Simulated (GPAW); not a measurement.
**Au: relaxation of cell and atoms with PBEsol+D3**

Au:

```
Au
1.0
     2.90000    0.00000    0.00000
    -1.45000    2.51147    0.00000
     0.00000    0.00000    4.88000
Au
2
Direct
  0.66667 0.33333 0.25000
  0.33333 0.66667 0.75000
```

This isn't the form of Au at room conditions, which is fcc.

```
Program             : GPAW 26.7.0
Task                : relaxation of cell and atoms
Functional          : PBEsol
Dispersion          : D3
Potentials or basis : PAW data sets generated in the run's folder for this functional
Cutoff              : 600 eV
Basis               : pw
k mesh              : 9 × 9 × 5
Occupations         : fermi-dirac, width 0.05 eV
Spin                : no spin polarisation
Maxiter             : 150
Optimizer           : BFGS
Fmax                : 0.02 eV/Å
Max steps           : 60
Convergence         : density=1e-05 forces=0.0001
```

```json
{
 "Relaxed volume": "16.81 Å³/atom",
 "Relaxed cell": "a = 2.856 Å, b = 2.856 Å, c = 4.761 Å, α = 90.00°, β = 90.00°, γ = 120.00°",
 "Space group after relaxing (to 0.05 Å)": "P6_3/mmc (No. 194)",
 "Energy gained by relaxing": "27.6 meV/atom",
 "Ionic steps": "6",
 "Pressure after relaxing": "-0.1 GPa",
 "Band gap on the k mesh": "none (metal or under the smearing width)",
 "Dispersion energy per atom": "-0.558 eV"
}
```

The path:
```csv
step,energy change (eV),largest force (eV/Å),pressure (GPa),volume (Å³)
1,0.0000,0.0000,-8.58,35.54
2,-0.0322,0.0000,-5.77,34.82
3,-0.0543,0.0000,0.86,33.47
4,-0.0548,0.0000,-0.02,33.63
5,-0.0550,0.0000,-0.08,33.64
6,-0.0553,0.0000,-0.06,33.63
```

Final structure:
```
CELL_PARAMETERS angstrom
2.85600 0.00000 0.00000
-1.42800 2.47337 0.00000
0.00000 0.00000 4.76064
ATOMIC_POSITIONS crystal
Au 0.66667 0.33333 0.25000
Au 0.33333 0.66667 0.75000
```

Levels at points of the mesh, in eV from the Fermi level:
```
           k point  band 9  band 10  band 11  band 12  band 13  band 14
(0.00, 0.00, 0.00)   -3.69    -2.24    -2.24    -1.30     2.83    15.53
```

It took 74 s on 1 thread of Intel(R) Xeon(R) 6975P-C (Granite Rapids), on a shared host, peak memory 0.25 GiB.

Caveat: with this Au data set, volumes or pressures lay over 1.5 % or 2 GPa off other programs in two to four cells of ten; the real-space grid changes only in steps as the cell moves; pairwise dispersion overbinds metals, which lowers pressure and volume. The run has no spin-orbit coupling, so splittings on Au are missing.
